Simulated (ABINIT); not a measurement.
Here is an ABINIT 10.8.3 (patched build) calculation.

File run.abi:

```
pp_dirpath "./"
pseudos "Cs_ONCV_PBE-1.2.upf, Br_ONCV_PBE-1.2.upf"

acell 8.1742413144 8.1742413144 8.1742413144
rprim
     1.0000000000     0.0000000000     0.0000000000
     0.0000000000     1.0000000000     0.0000000000
     0.0000000000     0.0000000000     1.0000000000
ntypat 2
znucl 55 35
natom 2
typat 1 2
chkprim 0
chksymtnons 0
tolsym 1.0e-6
xred
            0.0            0.0            0.0
            1/2            1/2            1/2

ecut 816.341587 eV
ecutsm 0.5

kptopt 1
ngkpt 4 4 4
nshiftk 1
shiftk 0.0 0.0 0.0

ixc 11

nband 12
occopt 3
tsmear 0.00183747

nstep 80
tolvrs 1.0e-12

iomode 3
prteig 0
prtebands 0
prtwf 0
prtden 0

ionmov 2
optcell 2
ntime 50
tolmxf 2.0e-5
dilatmx 1.08
```

Potentials or basis: SG15 NC PBE v1.2.

Launch:

```console
$ abinit run.abi > log 2>&1
```

Q: What does it give for the relaxed cell?

A: a = 4.394 Å, b = 4.394 Å, c = 4.394 Å, α = 90.00°, β = 90.00°, γ = 90.00°.

Q: What does it give for the space group after relaxing (to 0.05 Å)?

A: Pm-3m (No. 221).

Q: What does it give for the relaxed volume?

A: 42.40 Å³/atom.

Final structure:
```
Cs Br
1.0
     4.39351    0.00000    0.00000
     0.00000    4.39351    0.00000
     0.00000    0.00000    4.39351
Cs Br
1 1
Direct
  0.00000 0.00000 0.00000
  0.50000 0.50000 0.50000
```

Cost: the PBE cell relaxation behind this (2 atoms in its input) took 88 s on one thread of Intel Xeon at 2.7 GHz. The host was shared with other jobs, which can slow a run.
